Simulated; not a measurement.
# CaAs2Pd2 (I4/mmm): settings compared, part 2 of 2

The steps go on from the part before.

## Step 4: Relaxation of cell and atoms, r2SCAN+D3(BJ)-ATM

The input, input.yaml:

```yaml
crystal:
  lattice:
    - [-2.1548951894, 2.1548951894, 5.1133625126]
    - [2.1548951894, -2.1548951894, 5.1133625126]
    - [2.1548951894, 2.1548951894, -5.1133625126]
  atoms:
    - { symbol: Pd, position: [0.25, 0.75, 0.5] }
    - { symbol: Pd, position: [0.75, 0.25, 0.5] }
    - { symbol: As, position: [0.62025268, 0.62025268, 0.0] }
    - { symbol: As, position: [0.37974732, 0.37974732, 0.0] }
    - { symbol: Ca, position: [0.0, 0.0, 0.0] }
hamiltonian:
  xc: r2scan
  pseudopotentials: { kind: paw }
  dispersion: d3bjatm
kpoints:
  mp_grid: { grid: [9, 9, 9] }
scf:
  occupations: { method: fermi_dirac, width: 0.05 }
output:
  forces: true
  stress: true
  eigenvalues: true
  write_density: true
  write_potential: true
  elf: true
  volumetric_format: npy
relax:
  f_tol: 0.01
  max_steps: 40
  cell: { stress_tol: 0.05 }
```

Potentials or basis: built-in PAW.

Launch:

```console
$ dft run input.yaml --threads 2 --pin off --max-ram 5632MiB --backend cpu --events-out ev --progress --plain --runs-dir out
```

Log:

```text
Warning: RAYON_NUM_THREADS=2 ignored (pool sized by the plan → 2); use --threads N
Engine: dft, aarch64-unknown-linux-gnu
Pseudopotentials: kind: paw
Pseudopotential: Pd, paw, valence charge 18, recommended cutoff 500 eV (meta_gga), Pd.paw
Pseudopotential: As, paw, valence charge 15, recommended cutoff 500 eV (meta_gga), As.paw
Pseudopotential: Ca, paw, valence charge 10, recommended cutoff 500 eV (meta_gga), Ca.paw
Functional definition: r2SCAN
  parameter k0 = 0.174
  parameter k1 = 0.065
  parameter a1 = 4.9479
  exchange = r2scan_x(k0 = k0, k1 = k1, a1 = a1)
  correlation = r2scan_c
Crystal: 5 atoms, lattice volume = 94.977 Å³
Basis set: ecut = 500 eV, 2435 PW (Γ), exchange–correlation on 180×180×180 points (64 copies of the dense FFT grid, shifted against one another)
Bands: 46, of which v1, the nominal top of the filled ones, is band 38 counted from 1 (37 counted from 0)
Symmetry: 16 space group operations
Space group: I4/mmm (ITA 139), of the structure as read, at distance tolerance 4.6e-5 Å
k-points: 75 of 729
Non-local potential: Pd, projectors of the file, l = 0: 2, l = 1: 2, l = 2: 2, l = 3: 1
Non-local potential: As, projectors of the file, l = 0: 2, l = 1: 2, l = 2: 3, l = 3: 1
Non-local potential: Ca, projectors of the file, l = 0: 3, l = 1: 2, l = 2: 2
PAW form: soft (Blöchl's): semilocal exchange-correlation on the pseudo side does not see the compensation charge
PAW frozen core: Pd, regenerated for the run's functional (the file was generated under x = pbe(κ = 0.804, μ = 0.2195149727645171), c = pbe(β = 0.06672455060314922))
PAW frozen core: As, regenerated for the run's functional (the file was generated under x = pbe(κ = 0.804, μ = 0.2195149727645171), c = pbe(β = 0.06672455060314922))
[... 87 lines left out ...]
  E_ewald      = -8731.607121
  E_disp       = -0.976070  (pairwise vdW)
  E_core_change = -4.039654  (= ΣΔE_core)
  E_smearing   = -0.016803  (= −TS)
  E_closure    = 0.000000  (closes the sum)
  Σ components = -25527.308677   (vs F -25527.308677, Δ=0.00e0)
--- Forces (eV/Å), atoms counted from 1 ---
  atom   1  Pd     0.00000000     0.00000000     0.00000000
  atom   2  Pd    -0.00000000    -0.00000000     0.00000000
  atom   3  As    -0.00000000    -0.00000000    -0.00035071
  atom   4  As     0.00000000    -0.00000000     0.00035071
  atom   5  Ca     0.00000000     0.00000000     0.00000000
  max |Σ_I F_I| component: 4.77e-18 eV/Å
--- Stress (GPa, compression-positive) ---
       -0.020069       0.000000      -0.000000
        0.000000      -0.020069       0.000000
        0.000000       0.000000       0.010715
  P = ⅓ Tr σ = -0.0098 GPa (-0.098 kbar)
--- Band table (eV; the first three rows and the last of 75) ---
  k-point 0: bands = ["-73.0413", "-73.0303", "-38.0020", "-38.0020", "-37.9866", "-37.9698", "-37.9241", "-37.9241", "-28.9920", "-22.9647", "-22.8966", "-22.8966", "-22.8492", "-22.8492", "-22.8292", "-22.8127", "-22.8092", "-22.8073", "-22.8013", "-9.1330", "-9.1330", "-9.1223", "0.1083", "3.1196", "7.0669", "8.5591", "8.5591", "9.4376", "9.9036", "10.4290", "10.4290", "11.2457", "11.2578", "11.7341", "12.6395", "12.6686", "12.6686", "14.3823", "14.3823", "15.0002", "16.1073", "17.6989", "18.1384", "18.4747", "18.7815", "19.2630"]
  k-point 1: bands = ["-73.0407", "-73.0309", "-38.0031", "-37.9921", "-37.9856", "-37.9708", "-37.9344", "-37.9232", "-28.9916", "-22.9647", "-22.8968", "-22.8967", "-22.8494", "-22.8492", "-22.8292", "-22.8127", "-22.8090", "-22.8073", "-22.8013", "-9.1385", "-9.1365", "-9.1214", "0.2107", "3.1303", "7.2205", "8.3616", "8.6445", "9.5761", "9.7819", "10.2548", "10.7196", "11.1740", "11.1925", "11.5759", "11.8124", "12.4875", "13.1700", "13.6417", "13.9962", "16.0319", "16.5763", "17.9389", "18.0020", "18.4732", "19.1404", "19.4921"]
  k-point 2: bands = ["-73.0390", "-73.0325", "-38.0060", "-37.9830", "-37.9731", "-37.9668", "-37.9604", "-37.9210", "-28.9907", "-22.9646", "-22.8973", "-22.8969", "-22.8500", "-22.8495", "-22.8291", "-22.8126", "-22.8084", "-22.8072", "-22.8014", "-9.1504", "-9.1453", "-9.1192", "0.4567", "3.1606", "7.5074", "8.1665", "8.8650", "9.5894", "9.7062", "9.8917", "10.9239", "11.0052", "11.2531", "11.2573", "11.3175", "12.0037", "12.8966", "13.3182", "13.5821", "17.0844", "17.4377", "17.6752", "18.1986", "18.2635", "19.1979", "19.2074"]
  k-point 74: bands = ["-73.0410", "-73.0306", "-37.9998", "-37.9997", "-37.9862", "-37.9703", "-37.9266", "-37.9265", "-28.9916", "-22.9646", "-22.8965", "-22.8964", "-22.8495", "-22.8494", "-22.8293", "-22.8143", "-22.8074", "-22.8066", "-22.8020", "-9.1378", "-9.1320", "-9.1278", "0.6641", "2.1513", "7.5679", "8.8990", "8.9299", "9.5266", "9.6071", "9.7144", "9.7784", "10.8961", "11.6517", "11.8597", "12.0370", "12.8042", "13.6730", "14.8618", "15.8570", "16.5251", "16.6523", "16.7167", "17.4973", "17.5842", "18.1492", "18.2891"]
--- Relaxed structure (4 steps of the walk, 4 accepted, 1 SCFs on fresh bases) ---
  F+E_penalty+E_count = -25527.30867680 eV   max|allowed force component| = 3.507e-4 eV/Å   (the final SCF, on the basis selected at the relaxed cell)
  cell:  # Å, volume = 93.2618 Å³
    - [-2.1365891205849885, 2.1365891205849885, 5.107422801518433]
    - [2.1365891205849885, -2.1365891205849885, 5.107422801518433]
    - [2.1365891205849885, 2.1365891205849885, -5.107422801518433]
  atoms:
    - { symbol: Pd, position: [0.24999999999999994, 0.7500000000000001, 0.5000000000000001] }
    - { symbol: Pd, position: [0.7500000000000001, 0.24999999999999994, 0.5000000000000001] }
    - { symbol: As, position: [0.6189276536127584, 0.6189276536127584, -1.437577057343238e-35] }
    - { symbol: As, position: [0.38107234638724163, 0.38107234638724163, -5.310854770747266e-35] }
    - { symbol: Ca, position: [5.0887947168880164e-20, 5.0887947168880116e-20, -3.5610210463667643e-35] }
```

rho_z.tsv:

```text
# z_ang	rho[e/angstrom^3]
# format = dft-planar-average/11
# lattice	-2.136589121	2.136589121	5.107422802
# lattice	2.136589121	-2.136589121	5.107422802
# lattice	2.136589121	2.136589121	-5.107422802
# sites	5
# site	46	2.136589121	-0.000000000	2.553711401
# site	46	-0.000000000	2.136589121	2.553711401
# site	33	-0.000000000	0.000000000	6.322250421
# site	33	-0.000000000	-0.000000000	3.892595182
# site	20	-0.000000000	0.000000000	0.000000000
0.000000	1.434354e0
0.131873	1.401260e0
0.263746	1.307914e0
0.395619	1.170294e0
0.527492	1.009797e0
0.659366	8.477755e-1
[... 37 lines left out ...]
5.670543	1.307914e0
5.802417	1.401260e0
```

Wall time 1.7 min (2 threads of Arm Neoverse V2, shared host); peak memory 1 GiB.

Results:

| Quantity | Value |
| --- | --- |
| Free energy | -25527.3087 eV |
| Relaxed volume | 18.65 Å³/atom |
| Relaxed cell | a = 5.934 Å, b = 5.934 Å, c = 5.934 Å, α = 137.79°, β = 137.79°, γ = 61.22° |
| Space group after relaxing (to 0.05 Å) | I4/mmm (No. 139) |
| Energy gained by relaxing | 2.0 meV/atom |
| Ionic steps | 5 |
| Pressure after relaxing | 0.0 GPa |
| Band gap on the k mesh | none (metal or under the smearing width) |

Step by step:
| step | energy change (eV) | largest force (eV/Å) | volume (Å³) |
| --- | --- | --- | --- |
| 1 | 0.0000 | 0.0619 | 94.98 |
| 2 | -0.0108 | 0.0910 | 93.00 |
| 3 | -0.0113 | 0.0282 | 93.26 |
| 4 | -0.0114 | 0.0003 | 93.26 |
| 5 | -0.0102 | 0.0004 | 93.26 |

Final structure:
```cif
data_structure
_symmetry_space_group_name_H-M 'P 1'
_symmetry_Int_Tables_number 1
_cell_length_a 5.9343
_cell_length_b 5.9343
_cell_length_c 5.9343
_cell_angle_alpha 137.795
_cell_angle_beta 137.795
_cell_angle_gamma 61.218
_cell_volume 93.26
loop_
_atom_site_label
_atom_site_type_symbol
_atom_site_fract_x
_atom_site_fract_y
_atom_site_fract_z
_atom_site_occupancy
Pd1 Pd 0.25000 0.75000 0.50000 1
Pd2 Pd 0.75000 0.25000 0.50000 1
As1 As 0.61893 0.61893 0.00000 1
As2 As 0.38107 0.38107 0.00000 1
Ca1 Ca 0.00000 0.00000 0.00000 1
```

Caveat: the plane-wave basis is chosen anew once the cell has moved, so the energies of steps on either side of that aren't comparable; pairwise dispersion overbinds metals, which lowers pressure and volume; the PAW data sets come from PBE, with cores solved anew for the run's functional, which leaves a small shift of forces and pressure.

## Step 5: Relaxation of cell and atoms, r2SCAN+D4

input.yaml, as its differences from that of step 4:

```diff
@@ -14,3 +14,3 @@
   pseudopotentials: { kind: paw }
-  dispersion: d3bjatm
+  dispersion: d4
 kpoints:
```

Launch:

```console
$ dft run input.yaml --threads 2 --pin off --max-ram 5632MiB --backend cpu --events-out ev --progress --plain --runs-dir out
```

Wall time 98 s (2 threads of Arm Neoverse V2, shared host); peak memory 1 GiB.

The run converged. Its results:

```yaml
Free_energy: -25527.0060 eV
Relaxed_volume: 18.71 Å³/atom
Relaxed_cell: a = 5.939 Å, b = 5.939 Å, c = 5.939 Å, α = 137.77°, β = 137.77°, γ = 61.25°
Space_group_after_relaxing_to_0.05_Å: I4/mmm (No. 139)
Energy_gained_by_relaxing: 1.4 meV/atom
Ionic_steps: 5
Pressure_after_relaxing: 0.0 GPa
Band_gap_on_the_k_mesh: none (metal or under the smearing width)
```

Step by step:
| step | energy change (eV) | largest force (eV/Å) | volume (Å³) |
| --- | --- | --- | --- |
| 1 | 0.0000 | 0.0605 | 94.98 |
| 2 | -0.0077 | 0.0780 | 93.35 |
| 3 | -0.0081 | 0.0247 | 93.54 |
| 4 | -0.0081 | 0.0004 | 93.55 |
| 5 | -0.0071 | 0.0003 | 93.55 |

Final structure:
```
Pd As Ca
1.0
    -2.13918    2.13918    5.11056
     2.13918   -2.13918    5.11056
     2.13918    2.13918   -5.11056
Pd As Ca
2 2 1
Cartesian
  2.1392 0.0000 2.5553
  0.0000 2.1392 2.5553
  0.0000 0.0000 6.3274
  0.0000 0.0000 3.8938
  0.0000 0.0000 0.0000
```

Levels at points of the mesh, in eV from the Fermi level:
```
           k point  band 34  band 35  band 36  band 37  band 38  band 39  band 40  band 41  band 42  band 43
(0.00, 0.00, 0.00)    -2.29    -1.39    -1.35    -1.35     0.36     0.36     0.98     2.07     3.67     4.11
```

Caveat: the plane-wave basis is chosen anew once the cell has moved, so the energies of steps on either side of that aren't comparable; pairwise dispersion overbinds metals, which lowers pressure and volume; the PAW data sets come from PBE, with cores solved anew for the run's functional, which leaves a small shift of forces and pressure.

## Step 6: The runs side by side

| level | gap on the mesh (eV) | pressure (GPa) | relaxed volume (Å³/atom) |
| --- | --- | --- | --- |
| r2SCAN | none | 0.0 | 18.91 |
| r2SCAN+D3(BJ) | none | 0.0 | 18.52 |
| r2SCAN+D3(BJ)-ATM | none | 0.0 | 18.65 |
| r2SCAN+D4 | none | 0.0 | 18.71 |

Alike in all rows: task relaxation of cell and atoms; potentials or basis built-in PAW; no spin polarisation; cell relaxed; k mesh 9 × 9 × 9; cutoff (eV) 500; smearing fermi-dirac 0.05 eV.

Caveats: the plane-wave basis is chosen anew once the cell has moved, so the energies of steps on either side of that aren't comparable; the PAW data sets come from PBE, with cores solved anew for the run's functional, which leaves a small shift of forces and pressure; pairwise dispersion overbinds metals, which lowers pressure and volume (some runs); the dispersion damping was fitted for another functional or another form of the correction (some runs).

Absolute energies hang on the potentials; compare differences alone.
